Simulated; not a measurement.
Runs of the program on HfS2. It takes space group P-3m1 (No. 164, trigonal). The conventional cell has a = 3.640 Å, b = 3.640 Å, c = 6.056 Å, α = 90.00°, β = 90.00°, γ = 120.00°. Hf (site symmetry -3m) has 6 S at 2.54 Å as nearest neighbours. S (site symmetry 3m) is surrounded by 3 Hf at 2.54 Å. The cell is a database's computed one.

```tsv
task	level	points for each segment of the path	gap on the mesh (eV)	pressure (GPa)	V0 of scaled cells (Å³/atom)	B0 (GPa)	largest force (eV/Å)
band structure	PBE	14	1.20	1.9	-	-	0.22
equation of state	PBE	-	-	-	23.62	91	-
equation of state	LDA	-	-	-	22.21	103	-
band structure	LDA	14	(b)	(a)	-	-	(c)
```

Alike in all rows: potentials or basis built-in PAW; no spin polarisation; cell as given; k mesh 8 × 8 × 5; cutoff (eV) 420; smearing fermi-dirac 0.05 eV.

Problem. Estimate the missing entries.

Solution. (a) -3.9; (b) 1.04; (c) 0.21.

Caveats: spin-orbit coupling is left out, which moves the levels of the heavy elements (some runs); this functional lacks dispersion, which binds the layers, so the pressure and a relaxed spacing across them are unreliable (some runs); the cell was scaled at fixed shape and fractional positions, which overstates the stiffness of a crystal with free parameters, most of all of layers and chains (some runs); the PAW data sets come from PBE, with cores solved anew for the run's functional, which leaves a small shift of forces and pressure (some runs).

A k mesh can miss the band edges, and the runs leave out spin-orbit coupling on Hf.

Wall times with 3 atoms in the input: LDA band structure, 8.9 s; PBE band structure, 9.4 s; PBE equation of state, 18 s; LDA equation of state, 20 s. They ran on one thread of Intel Xeon at 2.3 GHz. This isn't a like-for-like benchmark. The hosts were shared, so the times are rough. The program was a development build.
